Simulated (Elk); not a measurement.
# Compton profiles of SrTiO$_{3}$ (Pm-3m)

```xyz
5
Lattice="3.9053 0.0000 0.0000 0.0000 3.9053 0.0000 0.0000 0.0000 3.9053" Properties=species:S:1:pos:R:3 pbc="T T T"
Sr    1.9526    1.9526    1.9526
Ti    0.0000    0.0000    0.0000
O     1.9526    0.0000    0.0000
O     0.0000    1.9526    0.0000
O     0.0000    0.0000    1.9526
```

Conventional cell: a = 3.905 Å, b = 3.905 Å, c = 3.905 Å, α = 90.00°, β = 90.00°, γ = 90.00°. Sr (atom 1) is surrounded by 12 O at 2.76 Å. Ti (atom 2) is surrounded by 6 O at 1.95 Å. O (atom 3) is surrounded by 2 Ti at 1.95 Å.

Unless marked otherwise, the numbers come from PBEsol, all-electron APW+lo in Elk 11.2.3 with local patches, scalar-relativistic. k mesh 6×6×6, Fermi-Dirac smearing of 0.027 eV, RKmax 7.5. Cell and positions are as listed in the database, not relaxed.

The momentum density of the 40 electrons in bands (cores left out) is summed up to 8 bohr⁻¹ and integrated over planes: J(p) = ∬ ρ(p) d²p⊥, in electrons a cell per bohr⁻¹, impulse approximation, no correlation correction.

(1) What are the directional profiles (Cartesian directions)?

(2) How many electrons have |p| along the first direction under 4 bohr⁻¹, and how large is the anisotropy?

Results:

(1) 

| p (bohr⁻¹) | J[100] | J[110] | J[111] |
| --- | --- | --- | --- |
| 0.00 | 15.943 | 15.847 | 15.766 |
| 0.25 | 15.595 | 15.561 | 15.403 |
| 0.50 | 14.427 | 14.108 | 14.254 |
| 0.75 | 11.958 | 11.788 | 12.066 |
| 1.00 | 8.536 | 9.243 | 9.015 |
| 1.25 | 5.862 | 6.200 | 6.057 |
| 1.50 | 4.156 | 3.774 | 3.879 |
| 1.75 | 2.695 | 2.508 | 2.564 |
| 2.00 | 1.732 | 1.762 | 1.794 |
| 2.25 | 1.224 | 1.292 | 1.273 |
| 2.50 | 0.863 | 0.937 | 0.909 |
| 2.75 | 0.663 | 0.669 | 0.674 |
| 3.00 | 0.536 | 0.514 | 0.517 |
| 3.25 | 0.445 | 0.403 | 0.407 |
| 3.50 | 0.332 | 0.328 | 0.329 |
| 3.75 | 0.263 | 0.270 | 0.268 |
| 4.00 | 0.214 | 0.222 | 0.217 |

(2) Twice the area under J[100] is 38.68 (the cutoff trims the planes, and the coarse grid in p adds an error of a per cent or so) of 40; the rest lies at higher momentum, in the tails that orthogonality to the cores and any tightly bound shells give, or beyond the cutoff. Against J[100], the largest difference is J[110] − J[100] near p = 1.00, 0.707, or 4.4 % of J(0).

Caveats: cubic perovskites of this kind tilt or polarise below some temperature, which these cells can't show; this read-out of Elk was held against a second program or published values on a few crystals only.

Timing: the Elk run behind this (5 atoms in its input) took 1.7 min on 2 threads of Arm Neoverse V2. Command: `OMP_NUM_THREADS=2 elk`. The host was shared with other jobs, which can slow a run.
